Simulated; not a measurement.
Al2Os (I4/mmm) from a database of computed structures, relaxed with r2SCAN in a PAW code. Space group I4/mmm (No. 139), tetragonal; a = 3.157 Å, c = 8.308 Å in the conventional setting, 13.80 Å³ an atom. Al has 5 Os at 2.60–2.81 Å and 5 Al at 2.68 Å; Os has 10 Al at 2.60–2.81 Å.

The axes x, y and z are those of this cell:
```
Al Os
1.0
    -1.57853    1.57853    4.15403
     1.57853   -1.57853    4.15403
     1.57853    1.57853   -4.15403
Al Os
2 1
Direct
  0.33870 0.33870 0.00000
  0.66130 0.66130 0.00000
  0.00000 0.00000 0.00000
```

Unstrained: PBE gives an indirect gap of 0.300 eV, from Γ–X (0.44 of the way from Γ) to k = (0.182, -0.182, -1/2); the least direct gap is 1.255 eV at k = (0.175, 0.325, 0.175). With r2SCAN the valence top lies at Γ–X (0.44 of the way from Γ) and the conduction bottom at k = (0.182, -0.182, -1/2), 0.461 eV higher; the smallest vertical gap, at k = (0.175, 0.325, 0.175), is 1.465 eV. With HSE06 the valence top lies at Γ–X (0.44 of the way from Γ) and the conduction bottom at k = (0.182, -0.182, -1/2), 0.992 eV higher; the smallest vertical gap, at k = (0.175, 0.325, 0.175), is 2.081 eV. Meshes: PBE 12×12×12, r2SCAN 12×12×12, HSE06 8×8×8. Strains are changes of length per length. After each strain the atoms were relaxed again with r2SCAN in this cell and within any symmetry left, so distortions that break it or need a larger cell weren't tested; points keep the names that they have in the unstrained zone. (Simulation; spin polarisation is off.)

(1) Estimate what isotropic -4.32 % on every length does to the gap.

(2) Apply isotropic +1.16 % on every length. How far does the gap move, against the unstrained cell?

(3) Estimate what uniaxial +5.44 % along z, other directions held does to the gap.

(4) Estimate what biaxial -1.71 % in x and y, z held does to the gap.

(5) Order the strained cells by their HSE06 gap, smallest first.
A. isotropic -4.32 % on every length
B. isotropic +1.16 % on every length
C. biaxial -1.71 % in x and y, z held
D. uniaxial +5.44 % along z, other directions held

Answers

(1) PBE: the gap goes from 0.300 to 0.322 eV (+0.022 eV); the edges go from Γ–X (0.44) → (0.182, -0.182, -1/2) to Γ–X (0.44) → (0.195, -0.195, -1/2). r2SCAN: the gap goes from 0.461 to 0.460 eV (-0.001 eV); the edges go from Γ–X (0.44) → (0.182, -0.182, -1/2) to Γ–X (0.44) → (0.195, -0.195, -1/2). HSE06: the gap goes from 0.992 to 1.027 eV (+0.035 eV); the edges go from Γ–X (0.44) → (0.182, -0.182, -1/2) to Γ–X (0.44) → (0.195, -0.195, -1/2). The r2SCAN energy rises by 172.1 meV an atom.

(2) PBE: the gap goes from 0.300 to 0.277 eV (-0.023 eV); the edges go from Γ–X (0.44) → (0.182, -0.182, -1/2) to Γ–X (0.44) → (0.180, -0.180, -1/2). r2SCAN: the gap goes from 0.461 to 0.444 eV (-0.017 eV); the edges go from Γ–X (0.44) → (0.182, -0.182, -1/2) to Γ–X (0.44) → (0.180, -0.180, -1/2). HSE06: the gap goes from 0.992 to 0.964 eV (-0.028 eV); the edges go from Γ–X (0.44) → (0.182, -0.182, -1/2) to Γ–X (0.44) → (0.180, -0.180, -1/2). The r2SCAN energy rises by 10.3 meV an atom.

(3) PBE: the gap goes from 0.300 to 0.346 eV (+0.046 eV); the edges go from Γ–X (0.44) → (0.182, -0.182, -1/2) to Γ–X (0.46) → (0.346, -0.349, 0.349). HSE06: the gap goes from 0.992 to 0.980 eV (-0.012 eV); the edges go from Γ–X (0.44) → (0.182, -0.182, -1/2) to Γ–X (0.46) → (0.346, -0.349, 0.349).

(4) PBE: the gap goes from 0.300 to 0.360 eV (+0.060 eV); the edges go from Γ–X (0.44) → (0.182, -0.182, -1/2) to Γ–X (0.45) → (0.188, -0.188, -1/2). r2SCAN: the gap goes from 0.461 to 0.511 eV (+0.050 eV); the edges go from Γ–X (0.44) → (0.182, -0.182, -1/2) to Γ–X (0.45) → (0.188, -0.188, -1/2). HSE06: the gap goes from 0.992 to 1.047 eV (+0.055 eV); the edges go from Γ–X (0.44) → (0.182, -0.182, -1/2) to Γ–X (0.45) → (0.188, -0.188, -1/2). The r2SCAN energy rises by 12.9 meV an atom.

(5) B (0.96 eV), D (0.98 eV), A (1.03 eV), C (1.05 eV).

Spin-orbit coupling is left out, which matters wherever the heavy atoms make up the band edges.

Where an edge lies off the special points, it is a point of the mesh or the k point where a search put PBE's edge or least direct gap, reused for the other functionals, whose own edges may lie a little apart.

Coordinates of k points refer to the reciprocal vectors of the primitive cell of the runs.

Wall-clock times with 3 atoms in the input: PBE single point (5 runs), 1.7 to 2.2 s each; r2SCAN single point (4 runs), 4.4 to 4.8 s each; HSE06 single point (5 runs), 1.7 to 2.2 min each. They ran on 4 threads of Arm Neoverse V1. Launch command: `dft run input.yaml --threads 4 --pin off --max-ram 4608MiB --backend cpu --events-out ev --progress --plain --runs-dir out`. Each time covers all that its run computed. The hosts were shared, and the program was a development build.
